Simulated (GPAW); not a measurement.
# HgS (Fm-3m) in GPAW: convergence with k mesh

Aim: find how far k mesh must go before the results for HgS settle, at PBE. This setting moves, with any that are tied to it; all else stays.

Everything below comes from runs of GPAW 26.7.0. Logs are shortened: lines on timing, memory, paths and dates and some standing lists are left out, and cuts for length are marked. The log counts tension as positive stress, the text compression.

### Step 1. The structure

It takes space group Fm-3m (No. 225, cubic). The conventional cell has a = 5.582 Å, b = 5.582 Å, c = 5.582 Å, α = 90.00°, β = 90.00°, γ = 90.00°. Hg (site symmetry m-3m) has 6 S at 2.79 Å as nearest neighbours. Around S (site symmetry m-3m) lie 6 Hg at 2.79 Å.

Measurements of this composition are mostly on another form, of space group No. 152.

### Step 2. With k mesh 2 × 2 × 2

Input file run.py:

```python
from ase.dft.bandgap import bandgap
from ase.io import read, write
from ase.units import GPa
from gpaw import GPAW, PW

atoms = read('HgS.xyz')

calc = GPAW(mode=PW(600),
            xc='PBE',
            kpts={'size': (2, 2, 2), 'gamma': True},
            occupations={'name': 'fermi-dirac', 'width': 0.05},
            nbands=18,
            convergence={'density': 1e-05, 'energy': 1e-05},
            maxiter=100,
            txt='gpaw.txt')
atoms.calc = calc
energy = atoms.get_potential_energy()
forces = atoms.get_forces()
stress = atoms.get_stress()
calc.write('gs.gpw')
write('result.traj', atoms)
print(f'Energy: {energy:.6f} eV')
print('Forces (eV/A):')
print(forces.round(4))
print('Stress (GPa):', (stress / GPa).round(3))
print('Fermi level:', round(calc.get_fermi_level(), 4), 'eV')
print(f'Gap: {bandgap(calc)[0]:.4f} eV, direct: {bandgap(calc, direct=True)[0]:.4f} eV')
```

Input file HgS.xyz:

```xyz
2
Lattice="0.0000000000 2.7907650000 2.7907650000 2.7907650000 0.0000000000 2.7907650000 2.7907650000 2.7907650000 0.0000000000" Properties=species:S:1:pos:R:3 pbc="T T T"
Hg     0.0000000000      0.0000000000      0.0000000000
S      2.7907650000      2.7907650000      2.7907650000
```

Potentials or basis: GPAW PAW data sets (gpaw-data 1.2.1), pw.

On the command line:

```bash
$ OMP_NUM_THREADS=1 python run.py
```

It took 3.8 s on 1 thread of Intel Xeon Platinum 8488C (Sapphire Rapids), shared host; peak memory 0.15 GiB.

What came out:

- Free energy: -4.2397 eV
- Pressure: 5.1 GPa
- Band gap on the k mesh: none (metal or under the smearing width)

### Step 3. With k mesh 3 × 3 × 3

Edit run.py of step 2 so:

```diff
@@ -9,3 +9,3 @@
             xc='PBE',
-            kpts={'size': (2, 2, 2), 'gamma': True},
+            kpts={'size': (3, 3, 3), 'gamma': True},
             occupations={'name': 'fermi-dirac', 'width': 0.05},
```

HgS.xyz is that of step 2.

Potentials or basis: GPAW PAW data sets (gpaw-data 1.2.1), pw.

On the command line:

```bash
$ OMP_NUM_THREADS=1 python run.py
```

Run time: 3.9 s. Hardware: 1 thread of Intel Xeon Platinum 8488C (Sapphire Rapids), shared host; peak memory 0.15 GiB.

Results:

```yaml
Free_energy: -4.6648 eV
Pressure: 2.5 GPa
Band_gap_on_the_k_mesh: none (metal or under the smearing width)
```

### Step 4. With k mesh 4 × 4 × 4

Edit run.py of step 3 so:

```diff
@@ -9,3 +9,3 @@
             xc='PBE',
-            kpts={'size': (3, 3, 3), 'gamma': True},
+            kpts={'size': (4, 4, 4), 'gamma': True},
             occupations={'name': 'fermi-dirac', 'width': 0.05},
```

HgS.xyz is that of step 3.

On the command line:

```bash
$ OMP_NUM_THREADS=1 python run.py
```

Wall time 5.4 s (1 thread of Intel Xeon Platinum 8488C (Sapphire Rapids), shared host); peak memory 0.15 GiB.

What came out:

```
Free energy            : -5.0162 eV
Pressure               : 0.4 GPa
Band gap on the k mesh : none (metal or under the smearing width)
```

### Step 5. With k mesh 5 × 5 × 5

Edit run.py of step 4 so:

```diff
@@ -9,3 +9,3 @@
             xc='PBE',
-            kpts={'size': (4, 4, 4), 'gamma': True},
+            kpts={'size': (5, 5, 5), 'gamma': True},
             occupations={'name': 'fermi-dirac', 'width': 0.05},
```

HgS.xyz is that of step 4.

On the command line:

```bash
$ OMP_NUM_THREADS=1 python run.py
```

Run time: 6.1 s. Hardware: 1 thread of Intel Xeon Platinum 8488C (Sapphire Rapids), shared host; peak memory 0.15 GiB.

It converged, with:

```yaml
Free_energy: -5.0204 eV
Pressure: 0.1 GPa
Band_gap_on_the_k_mesh: none (metal or under the smearing width)
```

### Step 6. With k mesh 6 × 6 × 6

Edit run.py of step 5 so:

```diff
@@ -9,3 +9,3 @@
             xc='PBE',
-            kpts={'size': (5, 5, 5), 'gamma': True},
+            kpts={'size': (6, 6, 6), 'gamma': True},
             occupations={'name': 'fermi-dirac', 'width': 0.05},
```

HgS.xyz is that of step 5.

Potentials or basis: GPAW PAW data sets (gpaw-data 1.2.1), pw.

On the command line:

```bash
$ OMP_NUM_THREADS=1 python run.py
```

Wall time 8.3 s (1 thread of Intel Xeon Platinum 8488C (Sapphire Rapids), shared host); peak memory 0.15 GiB.

The run converged. Its results:

```yaml
Free_energy: -5.0009 eV
Pressure: 0.2 GPa
Band_gap_on_the_k_mesh: none (metal or under the smearing width)
```

### Step 7. With k mesh 8 × 8 × 8

Edit run.py of step 6 so:

```diff
@@ -9,3 +9,3 @@
             xc='PBE',
-            kpts={'size': (6, 6, 6), 'gamma': True},
+            kpts={'size': (8, 8, 8), 'gamma': True},
             occupations={'name': 'fermi-dirac', 'width': 0.05},
```

HgS.xyz is that of step 6.

On the command line:

```bash
$ OMP_NUM_THREADS=1 python run.py
```

Wall time 12 s (1 thread of Intel Xeon Platinum 8488C (Sapphire Rapids), shared host); peak memory 0.16 GiB.

It converged, with:

* Free energy: -5.0277 eV
* Pressure: -0.2 GPa
* Band gap on the k mesh: none (metal or under the smearing width)

### Step 8. With k mesh 9 × 9 × 9

Edit run.py of step 7 so:

```diff
@@ -9,3 +9,3 @@
             xc='PBE',
-            kpts={'size': (8, 8, 8), 'gamma': True},
+            kpts={'size': (9, 9, 9), 'gamma': True},
             occupations={'name': 'fermi-dirac', 'width': 0.05},
```

HgS.xyz is that of step 7.

On the command line:

```bash
$ OMP_NUM_THREADS=1 python run.py
```

It took 15 s on 1 thread of Intel Xeon Platinum 8488C (Sapphire Rapids), shared host; peak memory 0.17 GiB.

The run converged. Its results:

- Free energy: -5.0186 eV
- Pressure: -0.2 GPa
- Band gap on the k mesh: none (metal or under the smearing width)

### Step 9. With k mesh 11 × 11 × 11

Edit run.py of step 8 so:

```diff
@@ -9,3 +9,3 @@
             xc='PBE',
-            kpts={'size': (9, 9, 9), 'gamma': True},
+            kpts={'size': (11, 11, 11), 'gamma': True},
             occupations={'name': 'fermi-dirac', 'width': 0.05},
```

HgS.xyz is that of step 8.

Potentials or basis: GPAW PAW data sets (gpaw-data 1.2.1), pw.

On the command line:

```bash
$ OMP_NUM_THREADS=1 python run.py
```

gpaw.txt:

```text
__  _  _
 | _ |_)|_||  |
 |__||  | ||/\| - 26.7.0

Input parameters:
  mode=PW(ecut=600.0),
  convergence={'density': 1e-05, 'energy': 1e-05},
  kpts=MonkhorstPack(size=(11, 11, 11), gamma=True),
  maxiter=100,
  nbands=18,
  occupations=Occupations(name='fermi-dirac', width=0.05),
  xc=XC(name='PBE')

Diagonalizing LCAO Hamiltonian
Converting LCAO to pw mode

                S

       Hg

Atoms  # Å, Bohr magnetons
|   | symbol |        x |        y |        z |    initial magnetic moments |
|---|--------|----------|----------|----------|-----------------------------|
| 0 |     Hg | 0.000000 | 0.000000 | 0.000000 | ( 0.0000,  0.0000,  0.0000) |
| 1 |      S | 2.790765 | 2.790765 | 2.790765 | ( 0.0000,  0.0000,  0.0000) |

Unit cell  # Å
| periodic |        x |        y |        z |  lengths |    angles |
|----------|----------|----------|----------|----------|-----------|
|      yes | 0.000000 | 2.790765 | 2.790765 | 3.946738 | 60.000000 |
|      yes | 2.790765 | 0.000000 | 2.790765 | 3.946738 | 60.000000 |
|      yes | 2.790765 | 2.790765 | 0.000000 | 3.946738 | 60.000000 |

Number of symmetries: 48
Symmetry operations  # r_c * U_cc + t_c -> r_c
|    | kind |            matrix            |
|----|------|------------------------------|
|  0 |  σ   |  1, 0, 0,  1, 0,-1,  1,-1, 0 |
|  1 |  C2  |  1, 0, 0,  1,-1, 0,  1, 0,-1 |
|  2 |  E   |  1, 0, 0,  0, 1, 0,  0, 0, 1 |
|  3 |  σ   |  1, 0, 0,  0, 0, 1,  0, 1, 0 |
|  4 |  C4  |  1, 0,-1,  1, 0, 0,  1,-1, 0 |
|  5 |  S6  |  1, 0,-1,  1,-1, 0,  1, 0, 0 |
|  6 |  σ   |  1, 0,-1,  0, 1,-1,  0, 0,-1 |
|  7 |  C3  |  1, 0,-1,  0, 0,-1,  0, 1,-1 |
|  8 |  S6  |  1,-1, 0,  1, 0, 0,  1, 0,-1 |
|  9 |  C4  |  1,-1, 0,  1, 0,-1,  1, 0, 0 |
| 10 |  C3  |  1,-1, 0,  0,-1, 1,  0,-1, 0 |
| 11 |  σ   |  1,-1, 0,  0,-1, 0,  0,-1, 1 |
| 12 |  σ   |  0, 1, 0,  1, 0, 0,  0, 0, 1 |
| 13 |  C4  |  0, 1, 0,  0, 1,-1, -1, 1, 0 |
| 14 |  C3  |  0, 1, 0,  0, 0, 1,  1, 0, 0 |
| 15 |  S6  |  0, 1, 0, -1, 1, 0,  0, 1,-1 |
| 16 |  C2  |  0, 1,-1,  1, 0,-1,  0, 0,-1 |
| 17 |  σ   |  0, 1,-1,  0, 1, 0, -1, 1, 0 |
| 18 |  S4  |  0, 1,-1,  0, 0,-1,  1, 0,-1 |
| 19 |  C4  |  0, 1,-1, -1, 1, 0,  0, 1, 0 |
| 20 |  C3  |  0, 0, 1,  1, 0, 0,  0, 1, 0 |
| 21 |  σ   |  0, 0, 1,  0, 1, 0,  1, 0, 0 |
| 22 |  S6  |  0, 0, 1,  0,-1, 1, -1, 0, 1 |
| 23 |  C4  |  0, 0, 1, -1, 0, 1,  0,-1, 1 |
| 24 |  S4  |  0, 0,-1,  1, 0,-1,  0, 1,-1 |
| 25 |  C3  |  0, 0,-1,  0, 1,-1,  1, 0,-1 |
| 26 |  C2  |  0, 0,-1,  0,-1, 0, -1, 0, 0 |
| 27 |  S6  |  0, 0,-1, -1, 0, 0,  0,-1, 0 |
| 28 |  S4  |  0,-1, 1,  1,-1, 0,  0,-1, 0 |
| 29 |  C4  |  0,-1, 1,  0, 0, 1, -1, 0, 1 |
| 30 |  C2  |  0,-1, 1,  0,-1, 0,  1,-1, 0 |
| 31 |  σ   |  0,-1, 1, -1, 0, 1,  0, 0, 1 |
| 32 |  C3  |  0,-1, 0,  1,-1, 0,  0,-1, 1 |
| 33 |  S6  |  0,-1, 0,  0, 0,-1, -1, 0, 0 |
| 34 |  S4  |  0,-1, 0,  0,-1, 1,  1,-1, 0 |
| 35 |  C2  |  0,-1, 0, -1, 0, 0,  0, 0,-1 |
| 36 |  C2  | -1, 1, 0,  0, 1, 0,  0, 1,-1 |
| 37 |  S6  | -1, 1, 0,  0, 1,-1,  0, 1, 0 |
| 38 |  S4  | -1, 1, 0, -1, 0, 1, -1, 0, 0 |
| 39 |  C3  | -1, 1, 0, -1, 0, 0, -1, 0, 1 |
| 40 |  S6  | -1, 0, 1,  0, 0, 1,  0,-1, 1 |
| 41 |  C2  | -1, 0, 1,  0,-1, 1,  0, 0, 1 |
| 42 |  C3  | -1, 0, 1, -1, 1, 0, -1, 0, 0 |
| 43 |  S4  | -1, 0, 1, -1, 0, 0, -1, 1, 0 |
| 44 |  C2  | -1, 0, 0,  0, 0,-1,  0,-1, 0 |
| 45 |  i   | -1, 0, 0,  0,-1, 0,  0, 0,-1 |
| 46 |  σ   | -1, 0, 0, -1, 1, 0, -1, 0, 1 |
| 47 |  C2  | -1, 0, 0, -1, 0, 1, -1, 1, 0 |

BZ-sampling:
  Number of BZ points: 1331
  Number of IBZ points: 56

  Monkhorst-Pack size: [11, 11, 11]
  Monkhorst-Pack shift: [0, 0, 0]

K-points  # in reciprocal-cell coordinates
|     |                                coordinates |     weight |
|-----|--------------------------------------------|------------|
|   0 | (  0.00000000,   0.00000000,   0.00000000) | 0.00075131 |
|   1 | (  0.09090909,   0.09090909,   0.00000000) | 0.00450789 |
|   2 | (  0.09090909,   0.09090909,   0.09090909) | 0.00601052 |
|   3 | (  0.18181818,   0.09090909,   0.09090909) | 0.00901578 |
|   4 | (  0.18181818,   0.18181818,   0.00000000) | 0.00450789 |
|   5 | (  0.18181818,   0.18181818,   0.09090909) | 0.01803156 |
|   6 | (  0.18181818,   0.18181818,   0.18181818) | 0.00601052 |
|   7 | (  0.27272727,   0.18181818,   0.09090909) | 0.01803156 |
|   8 | (  0.27272727,   0.18181818,   0.18181818) | 0.01803156 |
|   9 | (  0.27272727,   0.27272727,   0.00000000) | 0.00450789 |
| ... |                                            |            |
|  55 | (  0.45454545,   0.45454545,   0.45454545) | 0.00601052 |

Plane wave coefficients: 1467
Cutoff: 600.0 eV

Spin-components: 1 (collinear spins)
Bands:           18
Projectors:      11
Spin-degeneracy: 2
Datatype:        complex128

Parallelization:
  kpt:    1
  domain: 1
  band:   1

Density:
  Valence electrons: 24.0
  Components: 1
  Grid points: [24 24 24]
  Charge: 0.0  # |e|

Potential:
  Grid points: [24 24 24]

species:
  Hg:
    name:    Mercury
    Z:       80.0
    valence: 18
    core:    62
    charge:  0.0  # [|e|]
    compensation charges:
      type: gauss
      rc: 0.41  # [Å]
      lmax: 2
    cutoffs:
      filter: 2.17  # [Å]
      core: 2.06  # [Å]
    projectors
    | kind |    occ | energy [eV] | rcut [Å] |
    |------|--------|-------------|----------|
    |   6s |  2.000 |      -6.783 |    1.307 |
    |   5p |  6.000 |     -66.572 |    1.291 |
    |   6p |  0.000 |      -1.056 |    1.291 |
    |   5d | 10.000 |      -9.891 |    1.302 |
    |    s |        |      20.429 |    1.307 |
    |    d |        |      17.320 |    1.302 |

    Using partial waves for Hg as LCAO basis

  S:
    name:    Sulfur
    Z:       16.0
    valence: 6
    core:    10
    charge:  0.0  # [|e|]
    compensation charges:
      type: gauss
      rc: 0.24  # [Å]
      lmax: 2
    cutoffs:
      filter: 1.77  # [Å]
      core: 1.66  # [Å]
    projectors
    | kind |    occ | energy [eV] | rcut [Å] |
    |------|--------|-------------|----------|
    |   3s |  2.000 |     -17.254 |    0.974 |
    |   3p |  4.000 |      -7.008 |    0.979 |
    |    s |        |       9.957 |    0.974 |
    |    p |        |      20.203 |    0.979 |
    |    d |        |       0.000 |    0.900 |

    Using partial waves for S as LCAO basis

Reference energy: -544013.398625  # eV

eigensolver:
  PPCG
  Converge bands: occupied
  niter=2

density mixing:
  MSR1-Mixer
  Pratt-step length: 0.05
  Maximum mixing coefficient: 0.75
  Old densities: 10
  SVD Regularization: 0.005
  Good broyden scale: 1.0
  Trust region scale: 1.0
  Backstep threshold: 4.0
  History deletion threshold: 6.0
  Fourier metric: weight=20.0, sigma=0.015

occupation numbers:
  Fermi-Dirac:
    width: 0.0500  # eV

poisson solver:
  ecut: 4800.0  # eV

xc functional:
[... 9 lines left out ...]
|iter     | |      energy | eigst |  dens |
|---------|-|-------------|-------|-------|
|iter:   1| |   -5.351156 | -0.17 |       |
|iter:   2| |   -5.250932 | -2.13 | -1.27 |
|iter:   3| |   -4.996557 | -1.74 | -1.32 |
|iter:   4| |   -5.013885 | -2.64 | -1.86 |
|iter:   5| |   -5.019967 | -3.12 | -2.24 |
|iter:   6| |   -5.020352 | -4.61 | -3.22 |
|iter:   7| |   -5.020425 | -5.06 | -3.70 |
|iter:   8| |   -5.020425c| -7.18 | -4.48 |
|iter:   9| |   -5.020425c| -7.90c| -5.04c|

Converged in 9 steps
Energy contributions relative to reference atoms: (reference = -544013.398625)

Energy contributions:
  Kinetic:          27.428768
  Coulomb:         -22.521349
  Zero:             -2.110448
  External:          0.000000
  Xc:               -7.814269
  Entropy:          -0.006256
  Spinorbit:         0.000000
  ----------------------------
  Free energy:      -5.023553
  Extrapolated:     -5.020425

dipole moment: (-19.074357, -19.074357, -19.074357)  # |e|*Ang

Fermi level: 5.722
Eigenvalues  # (at kpt = [0.000, 0.000, 0.000])
| band index |      eig [eV] | occ [0-2] |
|------------|---------------|-----------|
|          0 |       -56.937 |     2.000 |
|        ... |               |           |
|          5 |        -0.570 |     2.000 |
|          6 |        -0.570 |     2.000 |
|          7 |        -0.564 |     2.000 |
|          8 |        -0.564 |     2.000 |
|          9 |         4.507 |     2.000 |
|         10 |         4.507 |     2.000 |
|         11 |         4.507 |     2.000 |
|         12 |         4.963 |     2.000 |
|         13 |        15.258 |     0.000 |
|         14 |        15.258 |     0.000 |
|         15 |        15.258 |     0.000 |
|         16 |        16.688 |     0.000 |
|         17 |        16.688 |     0.000 |

No gap
No difference between direct/indirect transitions

Forces  # eV/Ang
|        x |        y |        z |
|----------|----------|----------|
| -0.00000 | -0.00000 | -0.00000 |  # Hg   0
|  0.00000 |  0.00000 |  0.00000 |  # S    1

Stress tensor  # eV/Ang^3
|         x |         y |         z |
|-----------|-----------|-----------|
|  0.001183 |  0.000000 | -0.000000 |
|  0.000000 |  0.001183 | -0.000000 |
| -0.000000 | -0.000000 |  0.001183 |

# Writing to gs.gpw (mode='')
```

stdout:

```text
Energy: -5.020425 eV
Forces (eV/A):
[[-0. -0. -0.]
 [ 0.  0.  0.]]
Stress (GPa): [ 0.189  0.189  0.189 -0.    -0.     0.   ]
Fermi level: 5.7217 eV
Gap: 0.0000 eV, direct: 0.0000 eV
```

Wall time 21 s (1 thread of Intel Xeon Platinum 8488C (Sapphire Rapids), shared host); peak memory 0.18 GiB.

Results:

- Free energy: -5.0236 eV
- Pressure: -0.2 GPa
- Band gap on the k mesh: none (metal or under the smearing width)

### Step 10. Result

```
      k mesh  energy less the tightest run, at zero smearing (meV/atom)  pressure (GPa)  SCF cycles  CPU time (s)  peak memory (GiB)
   2 × 2 × 2                                                     407.68            5.12          10           3.8               0.15
   3 × 3 × 3                                                     181.32            2.54           9           3.9               0.15
   4 × 4 × 4                                                       4.91            0.38           9           5.4               0.15
   5 × 5 × 5                                                       3.11            0.07           9           6.1               0.15
   6 × 6 × 6                                                      12.07            0.17          10           8.3               0.15
   8 × 8 × 8                                                      -1.38           -0.24           9            12               0.16
   9 × 9 × 9                                                       2.95           -0.17          10            15               0.17
11 × 11 × 11                                                       0.00           -0.19           9            21               0.18
```

Against the tightest run, the pressure stays within 0.1 GPa from 8 × 8 × 8 on. Not settled before the last step: the energy (to 1 meV/atom). Meshes of other sizes hit other points, so gaps and Fermi surfaces needn't settle smoothly. The tightest run that finished is the yardstick and may itself not be fully converged.
